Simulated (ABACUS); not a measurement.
Crystal: TiSeS.

```xyz
3
Lattice="3.4883 0.0000 0.0000 -1.7441 3.0209 0.0000 0.0000 0.0000 6.1819" Properties=species:S:1:pos:R:3 pbc="T T T"
Se    1.7441    1.0070    1.5035
Ti    0.0000    2.0140    6.0952
S     0.0000    0.0000    4.7651
```

The cell comes from a database or a generator and needn't be the stable form of this composition.

| Quantity | Value |
| --- | --- |
| Program | ABACUS 3.10.1 |
| Task | single point |
| Functional | PBE |
| Potentials or basis | PseudoDojo NC SR 0.4.1 PBE standard |
| Cutoff | 1184 eV |
| Density cutoff | 4735 eV |
| Basis | plane waves |
| k mesh | 9 × 9 × 5 |
| Occupations | fermi-dirac, width 0.05 eV |
| Spin | no spin polarisation |

On this cell: pressure 0.7 GPa; largest force 0.259 eV/Å; band gap on the k mesh none (metal or under the smearing width).

The same run follows on a disturbed copy (atoms moved at random, drawn with an rms of 0.05 Å):

```
Se Ti S
1.0
     3.48827    0.00000    0.00000
    -1.74413    3.02093    0.00000
     0.00000    0.00000    6.18189
Se Ti S
1 1 1
Direct
  0.66713 0.32169 0.24396
  0.32515 0.65687 0.99346
  0.01383 0.02434 0.77110
```

Question: What changes?

Answer: The energy (extrapolated to zero smearing) moves by +14.6 meV/atom; pressure 1.0 GPa; largest force 0.664 eV/Å; band gap on the k mesh none (metal or under the smearing width).

Forces on the atoms (eV/Å):
```
Se  -0.083  0.249  0.532
Ti   0.066  0.214 -0.625
S    0.017 -0.464  0.093
```

Stress tensor (GPa, compression positive):
```
-0.34  0.13 -0.37
 0.13  0.98  2.46
-0.37  2.46  2.27
```

Caveats: this functional lacks dispersion, which binds the layers, so the pressure and a relaxed spacing across them are unreliable (some runs).

Of two timed runs behind this (PBE single point; inputs of 3 atoms), the shorter took 17 s of wall time and the longer 66 s, on 4 MPI ranks of AMD EPYC 9R45 (Zen 5). Launch command: `OMP_NUM_THREADS=1 mpirun -np 4 abacus > log`. The hosts were shared with other jobs, which can slow a run.
